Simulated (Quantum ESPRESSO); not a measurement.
**TaRu and the effect of the choice of potentials or basis**

The structure is tetragonal, space group P4/mmm (No. 123). Conventional cell: a = 3.053 Å, b = 3.053 Å, c = 3.389 Å, α = 90.00°, β = 90.00°, γ = 90.00°. Around Ta (site symmetry 4/mmm) lie 8 Ru at 2.74 Å and 4 Ta at 3.05 Å. Around Ru (site symmetry 4/mmm) lie 8 Ta at 2.74 Å and 4 Ru at 3.05 Å.

Kept alike: task band structure; functional PBEsol; k mesh 9 × 9 × 8; occupations fermi-dirac, width 0.05 eV; no spin polarisation. Program: Quantum ESPRESSO. Cutoffs run from 762 to 1796 eV. The mesh is that of the run's cell of 2 atoms. No spin-orbit coupling.

```csv
choice of potentials or basis,pressure (GPa)
GBRV 1.5 PBEsol,-5.34
PseudoDojo 0.4 SR PBEsol stringent,-5.04
PseudoDojo 0.4.1 SR PBEsol standard,-4.80
```

Pressure is positive in compression; the values hold the error of the finite cutoff, so their zero can differ a little from the energy's minimum. For a metal such a mesh leaves the last digits unconverged.

The pressure runs from -5.34 (GBRV 1.5 PBEsol) to -4.80 GPa (PseudoDojo 0.4.1 SR PBEsol standard).

Cost: 3 timed runs behind this (PBEsol band structure; inputs of 2 atoms) took 41 s to 3 min of wall time each, on 2 MPI ranks of Intel Xeon Platinum 8259CL (Skylake/Cascade Lake). The hosts were shared with other jobs. The version of Quantum ESPRESSO was 7.5.
